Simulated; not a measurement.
GdPd3:

```
CELL_PARAMETERS angstrom
4.08000 0.00000 0.00000
0.00000 4.08000 0.00000
0.00000 0.00000 4.08000
ATOMIC_POSITIONS crystal
Gd 0.00000 0.00000 0.00000
Pd 0.50000 0.50000 0.00000
Pd 0.50000 0.00000 0.50000
Pd 0.00000 0.50000 0.50000
```

```yaml
Program: an electronic-structure code
Task: relaxation of cell and atoms
Functional: PBE
Potentials_or_basis: built-in PAW
Cutoff: "420 eV (not typed: the program's choice for these potentials)"
k_mesh: 7 × 7 × 7
Occupations: fermi-dirac, width 0.05 eV
Spin: collinear spin, ferromagnetic start
Starting_moments: "[7.0, 0.0, 0.0, 0.0] μB"
```

At the start: volume 16.98 Å³/atom.

**Question.** How do energy, volume and symmetry change on relaxing?

**Answer.** It ends after 5 steps and the volume is 17.84 Å³/atom (+5.1 %); space group Pm-3m (No. 221, to 0.05 Å); moment 7.04 μB per cell.

Step by step:
```
step  energy change (eV)  largest force (eV/Å)  volume (Å³)
   1              0.0000                0.0000        67.92
   2             -0.0670                0.0000        71.87
   3             -0.0685                0.0000        71.41
   4             -0.0686                0.0000        71.36
   5             -0.0696                0.0000        71.36
```

Final structure:
```cif
data_structure
_symmetry_space_group_name_H-M 'P 1'
_symmetry_Int_Tables_number 1
_cell_length_a 4.1478
_cell_length_b 4.1478
_cell_length_c 4.1478
_cell_angle_alpha 90.000
_cell_angle_beta 90.000
_cell_angle_gamma 90.000
_cell_volume 71.36
loop_
_atom_site_label
_atom_site_type_symbol
_atom_site_fract_x
_atom_site_fract_y
_atom_site_fract_z
_atom_site_occupancy
Gd1 Gd 0.00000 0.00000 0.00000 1
Pd1 Pd 0.50000 0.50000 0.00000 1
Pd2 Pd 0.50000 0.00000 0.50000 1
Pd3 Pd 0.00000 0.50000 0.50000 1
```

Caveat: the plane-wave basis is chosen anew once the cell has moved, so the energies of steps on either side of that aren't comparable; without U or exact exchange the f levels are misplaced, which can shift volumes.

Time and hardware: the PBE cell relaxation behind this (4 atoms in its input) took 23 s (wall time) on 2 threads of Intel Xeon Platinum 8259CL (Skylake/Cascade Lake), with a peak memory of 0.5 GiB. Launch command: `dft run input.yaml --threads 2 --pin off --max-ram 5632MiB --backend cpu --events-out ev --progress --plain --runs-dir out`. The host was shared, so the time is rough. The program was a development build.
